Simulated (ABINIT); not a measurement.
The system is CaF2 (Fluorite).

```
Ca F
1.0
     0.00000    2.73100    2.73100
     2.73100    0.00000    2.73100
     2.73100    2.73100    0.00000
Ca F
1 2
Cartesian
  0.0000 0.0000 0.0000
  4.0965 4.0965 4.0965
  1.3655 1.3655 1.3655
```

Base run:

```yaml
Program: ABINIT 10.8.3 (patched build)
Functional: r2SCAN
Potentials_or_basis: JTH PAW PBE v2.0
Cutoff: 762 eV
k_mesh: 6 × 6 × 6
Occupations: fermi-dirac, width 0.05 eV
Spin: no spin polarisation
```

Its results: band gap on the k mesh 7.95 eV, indirect (least direct gap 8.21 eV); pressure -2.0 GPa.

Task: The run is repeated on the same cell with these changes: k mesh from 6 × 6 × 6 to 5 × 5 × 5. What comes out?

Result: Band gap on the k mesh 8.01 eV, indirect (least direct gap 8.21 eV); pressure -2.0 GPa.

Caveats: the PAW data sets were made with another functional, which shifts forces and pressure a little; an odd mesh through Γ misses points on the zone boundary, where band edges often lie (some runs).

Cost: of two timed runs behind this (r2SCAN single point; inputs of 3 atoms), the shorter needed 67 s of wall time and the longer 1.7 min, on one thread of Arm Neoverse N1. Launch command: `abinit run.abi > log 2>&1`. The hosts were shared, so the times are rough.
